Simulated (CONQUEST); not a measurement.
Runs of CONQUEST 1.3 on BeS. Symmetry: F-43m, No. 216, cubic system. The conventional cell has a = 4.850 Å, b = 4.850 Å, c = 4.850 Å, α = 90.00°, β = 90.00°, γ = 90.00°. Around S (site symmetry -43m) lie 4 Be at 2.10 Å. Around Be (site symmetry -43m) lie 4 S at 2.10 Å. 

```tsv
task	level	potentials or basis	spin	cell	k mesh	smearing	other keys	gap on the mesh (eV)	pressure (GPa)	moment (μB)
single point	AM05	PseudoDojo NC PBEsol, DZP, grid cutoff 100 Ha	collinear, ferrimagnetic start	volume scaled by 1.04	8 × 8 × 6	fermi-dirac 0.05 eV	SC.WaveDependentMetric = T	3.13	(b)	0.00
single point	LDA	PseudoDojo NC LDA, DZP, grid cutoff 120 Ha	off	as given	8 × 8 × 6	fermi-dirac 0.003 eV	General.PartitionMethod = Hilbert; IO.Iprint = 1; SC.AbsResidual = T	3.00	-2.1	-
density of states	LDA	PseudoDojo NC LDA, SZ, grid cutoff 60 Ha	off	as given	8 × 8 × 6	fermi-dirac 0.1 eV	SC.MaxPulay = 2; General.PartitionMethod = Hilbert	(a)	-	-
density of states	LDA-PZ	PseudoDojo NC LDA, DZP, grid cutoff 80 Ha	off	atoms moved at random, drawn with an rms of 0.1 Å	7 × 7 × 5	fermi-dirac 0.05 eV	General.NeutralAtom = F; SC.WaveDependentMetric = T	2.66	-	-
band structure	AM05	PseudoDojo NC PBEsol, DZP, grid cutoff 100 Ha	collinear, ferrimagnetic start	volume scaled by 1.04	8 × 8 × 6	fermi-dirac 0.05 eV	SC.WaveDependentMetric = T	-	-	0.00
```

Problem. Fill in the values left out.

Solution. (a) 5.12; (b) -1.8.

Caveats: the basis of atomic orbitals isn't converged, which shifts pressures, moduli and gaps; the potentials were made for another functional, which shifts forces and pressure (some runs); the run breaks the cell's symmetry a little (some runs); the atomic basis is small (some runs); an odd mesh through Γ misses points on the zone boundary, where band edges often lie (some runs); the box holds several primitive cells, so bands are folded and the points are those of the box's own zone (some runs).

Runs at the PBE level aren't shown here.

Time and hardware: 5 timed runs behind this took 6.6 to 98 s of wall time each (median 23 s), on one thread of Intel Xeon Platinum 8375C (Ice Lake). Among them: AM05 band structure, 9.2 s; LDA single point, 44 s; AM05 single point, 98 s. Launch command of the longest: `Conquest`. Each time covers all that its run computed. The hosts were shared, so the times are rough.
